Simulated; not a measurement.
**MoPd: what symmetry allows forces and stress to be**

```
Mo Pd
1.0
     2.79390    0.00000    0.00000
    -1.39695    2.41958    0.00000
     0.00000    0.00000    4.56637
Mo Pd
1 1
Direct
  0.74720 0.33333 0.50000
  0.33333 0.66667 0.00000
```

Computed with DFT PBE, scalar-relativistic, plane waves, PAW.

Cutoff 420 eV; k points 15×15×8 on the computed 2-atom cell (Γ-centred); Gaussian smearing, width 0.10 eV; no spin polarisation.

This distorted cell has space group Pm, with 2 operations.

Problem. Without a calculation: in which directions can each atom feel a force?

Solution. A force must be left unchanged by every operation that keeps its atom in place, so it lies in the space that those operations leave fixed. Atoms that the group maps onto each other feel forces of one size.
| atom | site symmetry | operations at the site | equivalent to atom | allowed force (Cartesian) |
| --- | --- | --- | --- | --- |
| Mo1 | m | 2 | 1 | in the plane normal to (0.00, 0.00, 1.00) |
| Pd2 | m | 2 | 2 | in the plane normal to (0.00, 0.00, 1.00) |

That leaves 4 independent force components of 6, tied by 2 conditions that the forces sum to zero, so 2 remain. A relaxation in this cell that keeps the symmetry moves the atoms in these directions alone.

Problem. And the stress tensor?

Solution. It must be invariant under the point group, which leaves 4 independent components: yz, xz vanish.

Problem. Do the computed values obey this?

Solution. Yes. Forces (eV/Å):
```
Mo1 -0.729  0.018  0.000
Pd2  0.729 -0.018  0.000
```

Stress (GPa, compression positive, xx yy zz yz xz xy): -1.99 -2.08 1.98 0.00 0.00 3.04. The program imposes the same operations on density, forces and stress, so this confirms the analysis and is no independent test of the calculation.

Run time: the PBE single point behind this (2 atoms in its input) took 46 s of wall time on one thread (processor not recorded). The program was a development build.
